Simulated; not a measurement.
# AlN: a point defect seen from the nuclei (Sb on an Al site), part 3 of 3

Aim: the field gradients at and around a point defect: Sb on an Al site in AlN, cell charge 0. The cell is a supercell built from a structure deposited in the COD (the entry's cell lengths or inner coordinates differ somewhat from later room-temperature determinations). Planned: a single point, then a relaxation, then r2SCAN.

DFT, PBE, plane-wave PAW, default files, scalar-relativistic, as far as a step names no other. The steps go on from the part before.

## (4) R2SCAN at the relaxed positions

The COD entry's cell or inner coordinates are ideal or old and differ from later refinements, so a difference from it is no clean test against experiment.

Input file input.yaml:

```yaml
crystal:
  lattice:
    - [6.226, 0.0, 0.0]
    - [-3.113, 5.391874164, 0.0]
    - [0.0, 0.0, 9.962]
  atoms:
    - { symbol: Sb, position: [0.1666666667, 0.3333333333, 0.0084669652] }
    - { symbol: Al, position: [0.1666666667, 0.3333333333, 0.4758181417] }
    - { symbol: Al, position: [0.1685073599, 0.83425368, -0.0040037018] }
    - { symbol: Al, position: [0.1629210738, 0.8314605369, 0.5023605526] }
    - { symbol: Al, position: [0.66574632, 0.3314926401, -0.0040037018] }
    - { symbol: Al, position: [0.6685394631, 0.3370789262, 0.5023605526] }
    - { symbol: Al, position: [0.66574632, 0.83425368, -0.0040037018] }
    - { symbol: Al, position: [0.6685394631, 0.8314605369, 0.5023605526] }
    - { symbol: Al, position: [0.3374774595, 0.1625225405, 0.2617726129] }
    - { symbol: Al, position: [0.3329081913, 0.1670918087, 0.7336084222] }
    - { symbol: Al, position: [0.3374774595, 0.674954919, 0.2617726129] }
    - { symbol: Al, position: [0.3329081913, 0.6658163827, 0.7336084222] }
    - { symbol: Al, position: [0.825045081, 0.1625225405, 0.2617726129] }
    - { symbol: Al, position: [0.8341836173, 0.1670918087, 0.7336084222] }
    - { symbol: Al, position: [0.8333333333, 0.6666666667, 0.2459227692] }
    - { symbol: Al, position: [0.8333333333, 0.6666666667, 0.7502156942] }
    - { symbol: "N", position: [0.1666666667, 0.3333333333, 0.2659509344] }
    - { symbol: "N", position: [0.1666666667, 0.3333333333, 0.6805334166] }
    - { symbol: "N", position: [0.1703258898, 0.8351629449, 0.1874645282] }
    - { symbol: "N", position: [0.1597083724, 0.8298541862, 0.6894958432] }
    - { symbol: "N", position: [0.6648370551, 0.3296741102, 0.1874645282] }
    - { symbol: "N", position: [0.6701458138, 0.3402916276, 0.6894958432] }
    - { symbol: "N", position: [0.6648370551, 0.8351629449, 0.1874645282] }
    - { symbol: "N", position: [0.6701458138, 0.8298541862, 0.6894958432] }
    - { symbol: "N", position: [0.3412894738, 0.1587105262, 0.4505970664] }
    - { symbol: "N", position: [0.3432534257, 0.1567465743, 0.92382461] }
    - { symbol: "N", position: [0.3412894738, 0.6825789476, 0.4505970664] }
    - { symbol: "N", position: [0.3432534257, 0.6865068514, 0.92382461] }
    - { symbol: "N", position: [0.8174210524, 0.1587105262, 0.4505970664] }
    - { symbol: "N", position: [0.8134931486, 0.1567465743, 0.92382461] }
    - { symbol: "N", position: [0.8333333333, 0.6666666667, 0.4357869286] }
    - { symbol: "N", position: [0.8333333333, 0.6666666667, 0.9419453491] }
kpoints:
  mp_grid: { grid: [4, 4, 2] }
scf:
  occupations: { method: fermi_dirac, width: 0.01 }
hamiltonian:
  xc: r2scan
  pseudopotentials: { kind: paw }
output:
  forces: true
  stress: true
  populations: true
  efg:
    quadrupole_moments_barn: { Sb: -0.543, Al: 0.1466, "N": 0.02044 }
    contact_densities: true
  write_density: true
  write_potential: true
  elf: true
  volumetric_format: npy
```

Launch:

```sh
$ dft run input.yaml --threads 1 --pin off --max-ram 3072MiB --backend cpu --events-out ev --progress --plain --runs-dir out
```

The program printed:

```text
Warning: RAYON_NUM_THREADS=1 ignored (pool sized by the plan → 1); use --threads N
Sb: output.efg is read without spin–orbit coupling, which moves field gradients at and beside such atoms by some per cent and up to a factor of two; PAW files take it under magnetization.noncollinear and magnetization.spin_orbit
Engine: dft, x86_64-unknown-linux-gnu
Pseudopotentials: kind: paw
Pseudopotential: Sb, paw, valence charge 15, recommended cutoff 500 eV (meta_gga), Sb.paw
Pseudopotential: Al, paw, valence charge 3, recommended cutoff 500 eV (meta_gga), Al.paw
Pseudopotential: N, paw, valence charge 5, recommended cutoff 500 eV (meta_gga), N.paw
Functional definition: r2SCAN
  parameter k0 = 0.174
  parameter k1 = 0.065
  parameter a1 = 4.9479
  exchange = r2scan_x(k0 = k0, k1 = k1, a1 = a1)
  correlation = r2scan_c
Crystal: 32 atoms, lattice volume = 334.422 Å³
Basis set: ecut = 500 eV, 8497 PW (Γ), exchange–correlation on 192×192×300 points (64 copies of the dense FFT grid, shifted against one another)
Bands: 102, of which v1, the nominal top of the filled ones, is band 70 counted from 1 (69 counted from 0)
Symmetry: 6 space group operations
Space group: P3m1 (ITA 156), of the structure as read, at distance tolerance 6.9e-5 Å
k-points: 8 of 32 (time reversal used)
Non-local potential: Sb, projectors of the file, l = 0: 2, l = 1: 2, l = 2: 2, l = 3: 2
Non-local potential: Al, projectors of the file, l = 0: 2, l = 1: 2, l = 2: 1
Non-local potential: N, projectors of the file, l = 0: 2, l = 1: 2, l = 2: 1
PAW form: soft (Blöchl's): semilocal exchange-correlation on the pseudo side does not see the compensation charge
PAW frozen core: Sb, regenerated for the run's functional (the file was generated under x = pbe(κ = 0.804, μ = 0.2195149727645171), c = pbe(β = 0.06672455060314922))
PAW frozen core: Al, regenerated for the run's functional (the file was generated under x = pbe(κ = 0.804, μ = 0.2195149727645171), c = pbe(β = 0.06672455060314922))
PAW frozen core: N, regenerated for the run's functional (the file was generated under x = pbe(κ = 0.804, μ = 0.2195149727645171), c = pbe(β = 0.06672455060314922))
PAW one-centre angular grid: Sb, 590 points (default); XC on 160 Gauss nodes
PAW one-centre angular grid: Al, 302 points (default); XC on 160 Gauss nodes
PAW one-centre angular grid: N, 302 points (default); XC on 160 Gauss nodes
Initial density: superposition of atomic densities (neutral atoms: chi_scale 0, normalization atom), corrected by the library's trained network
Initial wavefunctions: pseudopotential atomic-orbital guess
Functional: x = r2scan, c = r2scan; τ floored in thin density (d = 2e-4 eV/Å³)
SCF iter   1: F=—  HF=-20805.648425 eV  |F-HF|=—  |Δ(HF+E_count)|=         —  Δρ=9.90e-3  dr2=3.97e-1  dr2_τ=2.62e0  ethr=1.77e-3  ⟨swp⟩=6.0  Hψ=3676  notcnv=0  defer=116
preconditioner: auto → Resta (q_TF=auto, 2.360 Å⁻¹)  ε∞=3.7  [insulator: Δε(μ)=2.191 eV  Ē_g=14.037 eV  σ=0.010 eV  W_gap=1.00  n_scr=72 (ndim 8)  ℏωp=23.2 eV  f_vac=0.000  D(μ)=0.00/eV (n_scr^D=0)  ε∞_Penn≈3.7]
SCF iter   2: F=—  HF=-20806.779461 eV  |F-HF|=—  |Δ(HF+E_count)|=    1.13e0  Δρ=6.02e-3  dr2=9.66e-2  dr2_τ=5.82e-3  ethr=2.84e-4  ⟨swp⟩=3.0  Hψ=1553  notcnv=0  defer=207
SCF iter   3: F=—  HF=-20806.765826 eV  |F-HF|=—  |Δ(HF+E_count)|=   1.36e-2  Δρ=1.95e-3  dr2=9.77e-3  dr2_τ=2.06e-3  ethr=6.90e-5  ⟨swp⟩=2.1  Hψ=1039  notcnv=0  defer=207
SCF iter   4: F=—  HF=-20806.764499 eV  |F-HF|=—  |Δ(HF+E_count)|=   1.33e-3  Δρ=5.83e-4  dr2=1.15e-3  dr2_τ=3.01e-4  ethr=6.98e-6  ⟨swp⟩=2.1  Hψ=1152  notcnv=0  defer=207
SCF iter   5: F=—  HF=-20806.764376 eV  |F-HF|=—  |Δ(HF+E_count)|=   1.22e-4  Δρ=1.64e-4  dr2=7.90e-5  dr2_τ=7.04e-6  ethr=8.19e-7  ⟨swp⟩=2.0  Hψ=1123  notcnv=0  defer=207
SCF iter   6: F=—  HF=-20806.764126 eV  |F-HF|=—  |Δ(HF+E_count)|=   2.50e-4  Δρ=8.06e-5  dr2=2.28e-5  dr2_τ=3.78e-6  ethr=5.64e-8  ⟨swp⟩=2.0  Hψ=1288  notcnv=0  defer=207
SCF iter   7: F=—  HF=-20806.764124 eV  |F-HF|=—  |Δ(HF+E_count)|=   2.81e-6  Δρ=1.55e-5  dr2=6.09e-7  dr2_τ=4.17e-8  ethr=1.63e-8  ⟨swp⟩=2.0  Hψ=1123  notcnv=0  defer=207
SCF iter   8: F=-20806.764124 eV  HF=-20806.764124 eV  |F-HF|=3.47e-8  |Δ(HF+E_count)|=   2.94e-7  Δρ=4.79e-6  dr2=6.81e-8  dr2_τ=1.02e-8  ethr=7.14e-11  ⟨swp⟩=20.2  Hψ=7194  notcnv=0
SCF 1 converged in 8 iterations: F = -20806.764124 eV  dr2 = 6.81e-8
SCF converged after 8 iterations
Free energy (F): -20806.764124 eV
Harris-Foulkes:  -20806.764124 eV  (|F-HF|=3.47e-8)
Internal energy: -20806.764124 eV  (E = F + TS)
E sigma→0 (E₀):  -20806.764124 eV
Fermi energy:    10.885761 eV
--- Per-component energies (eV) ---
  E_band       = 59.663419
  E_kinetic    = 2768.246624
  E_local      = -5424.294058  (includes V_loc(G=0)·N_el)
  E_nonlocal   = 1227.271117
  E_hartree    = 2123.293565
  E_xc         = -1676.724468
  E_vxc        = -1984.473689  (∫ρ·V_xc dr)
  E_paw        = -13769.997646  (= ΣΔE_a)
  E_vpaw       = -881.826724  (= ΣTr[D̂ρ^β])
  E_aug_tail   = 0.000281  (compensation charges beyond the density's cutoff)
  E_vtau       = 108.154451  (kinetic-family band-sum trace: ∫τ·v_τ [+ j·A + Jᵃ·Aᵃ] dr)
  E_ewald      = -6053.690921
  E_core_change = -0.868617  (= ΣΔE_core)
  E_smearing   = -0.000000  (= −TS)
  E_closure    = -0.000000  (closes the sum)
  Σ components = -20806.764124   (vs F -20806.764124, Δ=0.00e0)
--- Forces (eV/Å), atoms counted from 1 ---
  atom   1  Sb     0.00000000     0.00000000    -0.45792410
  atom   2  Al    -0.00000000    -0.00000000    -0.13093505
  atom   3  Al     0.00661806     0.00382094    -0.02681564
  atom   4  Al     0.06462289     0.03731005     0.01898189
  atom   5  Al    -0.00000000    -0.00764187    -0.02681564
  atom   6  Al    -0.00000000    -0.07462009     0.01898189
  atom   7  Al    -0.00661806     0.00382094    -0.02681564
  atom   8  Al    -0.06462289     0.03731005     0.01898189
  atom   9  Al    -0.10080284     0.05819855     0.11397604
  atom  10  Al     0.00490116    -0.00282969     0.00987733
  atom  11  Al     0.00000000    -0.11639709     0.11397604
  atom  12  Al     0.00000000     0.00565938     0.00987733
  atom  13  Al     0.10080284     0.05819855     0.11397604
  atom  14  Al    -0.00490116    -0.00282969     0.00987733
  atom  15  Al     0.00000000     0.00000000     0.04722614
  atom  16  Al     0.00000000     0.00000000    -0.03141832
  atom  17  N     -0.00000000    -0.00000000     0.12282041
  atom  18  N     -0.00000000    -0.00000000     0.07587258
  atom  19  N      0.00362759     0.00209439    -0.00207081
  atom  20  N      0.01402973     0.00810007    -0.04225032
  atom  21  N     -0.00000000    -0.00418878    -0.00207081
  atom  22  N      0.00000000    -0.01620014    -0.04225032
  atom  23  N     -0.00362759     0.00209439    -0.00207081
  atom  24  N     -0.01402973     0.00810007    -0.04225032
  atom  25  N      0.02514548    -0.01451775    -0.03912612
  atom  26  N     -0.13512344     0.07801356     0.09060102
  atom  27  N      0.00000000     0.02903550    -0.03912612
  atom  28  N     -0.00000000    -0.15602711     0.09060102
  atom  29  N     -0.02514548    -0.01451775    -0.03912612
  atom  30  N      0.13512344     0.07801356     0.09060102
  atom  31  N      0.00000000     0.00000000     0.01374404
  atom  32  N      0.00000000     0.00000000    -0.00939742
  max |Σ_I F_I| component: 4.92e-4 eV/Å
--- Stress (GPa, compression-positive) ---
        5.410645       0.000000      -0.000000
        0.000000       5.410645      -0.000000
       -0.000000      -0.000000       9.690975
  P = ⅓ Tr σ = 6.8374 GPa (68.374 kbar)
--- PAW observables at the nuclei: V_zz in 10²¹ V/m², potentials from the cell's mean, atoms counted from 1 ---
  atom   1  Sb V_zz =   -17.527454   η = 0.0000   by run symmetry: allowed   C_q = +230.1299 MHz
            electrostatic potential = -8408.542382 V   contact ρ = 1349305.380659 e/Å³
  atom   2  Al V_zz =    +1.086267   η = 0.0000   by run symmetry: allowed   C_q = +3.8506 MHz
            electrostatic potential = -1231.847429 V   contact ρ = 10062.621286 e/Å³
  atom   3  Al V_zz =    -0.784044   η = 0.2304   by run symmetry: allowed   C_q = -2.7793 MHz
            electrostatic potential = -1231.218526 V   contact ρ = 10063.678366 e/Å³
  atom   4  Al V_zz =    +0.574779   η = 0.0733   by run symmetry: allowed   C_q = +2.0375 MHz
            electrostatic potential = -1232.214483 V   contact ρ = 10063.763673 e/Å³
  atom   5  Al V_zz =    -0.784044   η = 0.2304   by run symmetry: allowed   C_q = -2.7793 MHz
            electrostatic potential = -1231.218526 V   contact ρ = 10063.678362 e/Å³
  atom   6  Al V_zz =    +0.574779   η = 0.0733   by run symmetry: allowed   C_q = +2.0375 MHz
            electrostatic potential = -1232.214483 V   contact ρ = 10063.763675 e/Å³
  atom   7  Al V_zz =    -0.784044   η = 0.2304   by run symmetry: allowed   C_q = -2.7793 MHz
            electrostatic potential = -1231.218526 V   contact ρ = 10063.678366 e/Å³
  atom   8  Al V_zz =    +0.574779   η = 0.0733   by run symmetry: allowed   C_q = +2.0375 MHz
            electrostatic potential = -1232.214483 V   contact ρ = 10063.763673 e/Å³
  atom   9  Al V_zz =    -1.730528   η = 0.1632   by run symmetry: allowed   C_q = -6.1343 MHz
            electrostatic potential = -1231.654526 V   contact ρ = 10063.782867 e/Å³
  atom  10  Al V_zz =    +2.066014   η = 0.0734   by run symmetry: allowed   C_q = +7.3235 MHz
            electrostatic potential = -1231.828037 V   contact ρ = 10063.627861 e/Å³
  atom  11  Al V_zz =    -1.730528   η = 0.1632   by run symmetry: allowed   C_q = -6.1343 MHz
            electrostatic potential = -1231.654526 V   contact ρ = 10063.782867 e/Å³
  atom  12  Al V_zz =    +2.066014   η = 0.0734   by run symmetry: allowed   C_q = +7.3235 MHz
            electrostatic potential = -1231.828037 V   contact ρ = 10063.627870 e/Å³
  atom  13  Al V_zz =    -1.730528   η = 0.1632   by run symmetry: allowed   C_q = -6.1343 MHz
            electrostatic potential = -1231.654526 V   contact ρ = 10063.782867 e/Å³
  atom  14  Al V_zz =    +2.066014   η = 0.0734   by run symmetry: allowed   C_q = +7.3235 MHz
            electrostatic potential = -1231.828037 V   contact ρ = 10063.627861 e/Å³
  atom  15  Al V_zz =    +0.112202   η = 0.0000   by run symmetry: allowed   C_q = +0.3977 MHz
            electrostatic potential = -1231.320643 V   contact ρ = 10063.641739 e/Å³
  atom  16  Al V_zz =    +0.988088   η = 0.0000   by run symmetry: allowed   C_q = +3.5025 MHz
            electrostatic potential = -1231.855039 V   contact ρ = 10063.695713 e/Å³
  atom  17  N  V_zz =    -3.526057   η = 0.0000   by run symmetry: allowed   C_q = -1.7427 MHz
            electrostatic potential = -518.612091 V   contact ρ = 1410.221072 e/Å³
  atom  18  N  V_zz =    +0.203234   η = 0.0000   by run symmetry: allowed   C_q = +0.1004 MHz
            electrostatic potential = -517.771315 V   contact ρ = 1409.119779 e/Å³
  atom  19  N  V_zz =    -0.515374   η = 0.0491   by run symmetry: allowed   C_q = -0.2547 MHz
            electrostatic potential = -517.056709 V   contact ρ = 1409.161467 e/Å³
  atom  20  N  V_zz =    -0.668837   η = 0.2844   by run symmetry: allowed   C_q = -0.3306 MHz
            electrostatic potential = -517.750994 V   contact ρ = 1408.882189 e/Å³
  atom  21  N  V_zz =    -0.515374   η = 0.0491   by run symmetry: allowed   C_q = -0.2547 MHz
            electrostatic potential = -517.056709 V   contact ρ = 1409.161467 e/Å³
  atom  22  N  V_zz =    -0.668837   η = 0.2844   by run symmetry: allowed   C_q = -0.3306 MHz
            electrostatic potential = -517.750994 V   contact ρ = 1408.882189 e/Å³
  atom  23  N  V_zz =    -0.515374   η = 0.0491   by run symmetry: allowed   C_q = -0.2547 MHz
            electrostatic potential = -517.056709 V   contact ρ = 1409.161467 e/Å³
  atom  24  N  V_zz =    -0.668837   η = 0.2844   by run symmetry: allowed   C_q = -0.3306 MHz
            electrostatic potential = -517.750994 V   contact ρ = 1408.882189 e/Å³
  atom  25  N  V_zz =    -1.878755   η = 0.0024   by run symmetry: allowed   C_q = -0.9286 MHz
            electrostatic potential = -518.031855 V   contact ρ = 1409.067050 e/Å³
  atom  26  N  V_zz =    +2.663802   η = 0.2255   by run symmetry: allowed   C_q = +1.3165 MHz
            electrostatic potential = -517.013261 V   contact ρ = 1410.529361 e/Å³
  atom  27  N  V_zz =    -1.878755   η = 0.0024   by run symmetry: allowed   C_q = -0.9286 MHz
            electrostatic potential = -518.031855 V   contact ρ = 1409.067050 e/Å³
  atom  28  N  V_zz =    +2.663802   η = 0.2255   by run symmetry: allowed   C_q = +1.3165 MHz
            electrostatic potential = -517.013261 V   contact ρ = 1410.529361 e/Å³
  atom  29  N  V_zz =    -1.878755   η = 0.0024   by run symmetry: allowed   C_q = -0.9286 MHz
            electrostatic potential = -518.031855 V   contact ρ = 1409.067050 e/Å³
  atom  30  N  V_zz =    +2.663802   η = 0.2255   by run symmetry: allowed   C_q = +1.3165 MHz
            electrostatic potential = -517.013261 V   contact ρ = 1410.529361 e/Å³
  atom  31  N  V_zz =    -0.052366   η = 0.0000   by run symmetry: allowed   C_q = -0.0259 MHz
            electrostatic potential = -517.419118 V   contact ρ = 1409.036668 e/Å³
  atom  32  N  V_zz =    -0.500149   η = 0.0000   by run symmetry: allowed   C_q = -0.2472 MHz
            electrostatic potential = -517.097314 V   contact ρ = 1408.979267 e/Å³
--- Band table (eV; the first three rows and the last of 8) ---
[... 4 lines left out ...]
--- Löwdin populations: 32 sites ---
  site symbol       q [e]
     0     Sb     13.6486
     1     Al      1.8483
     2     Al      1.8886
     3     Al      1.8400
     4     Al      1.8886
     5     Al      1.8400
     6     Al      1.8886
     7     Al      1.8400
     8     Al      1.8859
     9     Al      1.8484
    10     Al      1.8859
    11     Al      1.8484
    12     Al      1.8859
    13     Al      1.8484
    14     Al      1.8539
    15     Al      1.8366
    16      N      6.1131
    17      N      6.0826
    18      N      6.0642
    19      N      6.1007
    20      N      6.0642
    21      N      6.1007
    22      N      6.0642
    23      N      6.1007
    24      N      6.0995
    25      N      6.0291
    26      N      6.0995
    27      N      6.0291
    28      N      6.0995
    29      N      6.0291
    30      N      6.0760
    31      N      6.0840
  spilling = 0.008480 (of n_electrons = 140.000000)
```

Run time: 44 s. Hardware: 1 thread of Intel Xeon 6975P-C (Granite Rapids), shared host; peak memory 1.3 GiB.

State: gap on the mesh 2.01 eV, largest force 0.458 eV/Å, pressure 6.8 GPa.

Against step 3 (V_zz in 10²¹ V/m²; 10 of 16 rows, with the four largest changes of size):

| site | atoms | V_zz, PBE relaxed | V_zz, r2SCAN | η, PBE relaxed | η, r2SCAN |
| --- | --- | --- | --- | --- | --- |
| Sb | 1 | -15.96 | -17.53 | 0.00 | 0.00 |
| N26 | 26, 28, 30 | 2.47 | 2.66 | 0.23 | 0.23 |
| N17 | 17 | -3.33 | -3.53 | 0.00 | 0.00 |
| Al3 | 3, 5, 7 | -0.79 | -0.78 | 0.14 | 0.23 |
| Al9 | 9, 11, 13 | -1.73 | -1.73 | 0.20 | 0.16 |
| N18 | 18 | 0.17 | 0.20 | 0.00 | 0.00 |
| Al10 | 10, 12, 14 | 2.04 | 2.07 | 0.07 | 0.07 |
| N19 | 19, 21, 23 | -0.51 | -0.52 | 0.04 | 0.05 |
| N32 | 32 | -0.47 | -0.50 | 0.00 | 0.00 |
| N25 | 25, 27, 29 | -1.78 | -1.88 | 0.01 | 0.00 |

The sizes of the gradients above 0.15 moved by 3 % in the median, 22 % at the site that moves most (small gradients counted from 0.15; N18, 0.17 to 0.20). The cutoff follows the datasets, from 420 to 500 eV.

## (5) Simulated spectra, from step 3

²⁷Al (I = 5/2, Q = 146.6 mb) at 14.1 T, Larmor frequency 156.6 MHz. Second-order quadrupolar shifts of the central transition; chemical shifts are not computed, so all sites share one zero.

| site | count | C_Q (MHz) | η | ν_Q (MHz) | δ_QIS (ppm) |
| --- | --- | --- | --- | --- | --- |
| Al3 | 3 | -2.80 | 0.14 | 0.419 | -1.9 |
| Al9 | 3 | -6.13 | 0.20 | 0.920 | -9.3 |
| Al10 | 3 | 7.24 | 0.07 | 1.09 | -12.8 |
| Al4 | 3 | 1.99 | 0.09 | 0.299 | -1.0 |

²⁷Al central transition, static powder:

(kHz, intensity): (-7.6, 1), (-6.7, 9), (-5.8, 13), (-4.8, 14), (-3.9, 16), (-3.0, 13), (-2.1, 11), (-1.2, 35), (-0.2, 100), (0.7, 37), (1.6, 11), (2.5, 15), (3.5, 10), (4.4, 1)

## (6) Results

The summary covers parts 1 to 3.

| quantity | value |
| --- | --- |
| state (step 3) | gap on the mesh 1.74 eV, largest force 0.005 eV/Å, pressure 11.3 GPa |
| V_zz by site, step 3 (10²¹ V/m²) | Sb -15.96, N26 2.47, N17 -3.33, Al3 -0.79, Al9 -1.73, N18 0.17, Al10 2.04, N19 -0.51, … |
| largest C_Q in size, step 3 | 210 MHz, ¹²¹Sb at Sb |
| step 3 (ions relaxed) against step 2 | over a factor of two in the median, over a factor of two at the site that moves most (small gradients counted from 0.15; N25, 0.12 to -1.78), with a change of sign at Sb, N17, Al9 and others |
| step 4 (r2SCAN) against step 3 | 3 % in the median, 22 % at the site that moves most (small gradients counted from 0.15; N18, 0.17 to 0.20) |

The largest gradient sits at Sb (3 N at 2.08 Å; also 1 N at 2.57 Å). The runs allow no spin. The relaxation kept the symmetry P3m1, so a distorted place of lower energy may have been missed. Relaxing moved atoms by up to 0.76 Å and single gradients by over a factor of two in size at the worst site (over a factor of two in the median) (gradients over 0.15 counted), so at some sites the starting positions were a poor guide. Between PBE relaxed and r2SCAN the gradients differ by up to 22 % at the worst site (3 % in the median). At 14.1 T the ²⁷Al line of the largest coupling listed spans about 4.4 kHz under magic-angle spinning and 11 kHz static, from the quadrupolar part alone (no shift anisotropy). The defect repeats with the cell of 32 atoms, so it feels its images: sites between two images don't show the values beside a lone defect, and zeros or small values of η there can come from the images' arrangement. Al and N carry a gradient in the pure host already, so the values there aren't the defect's effect alone. The relaxation keeps the site symmetry 3m of the start, so the impurity can move only along its axis; a start off the site could end lower. In separate tests V_zz from these PAW files lay typically within 2 to 3 % of all-electron values, with misses above 10 % on Sb. The cell keeps the host's lattice, where the PBE pressure is 11 GPa. The gap, too, lacks spin–orbit coupling.

The gaps are Kohn-Sham values of a semilocal functional, not quasiparticle or optical gaps. Such gaps usually fall short of the measured ones; spin-orbit coupling, left out here, narrows gaps with Sb, so the two errors partly cancel.
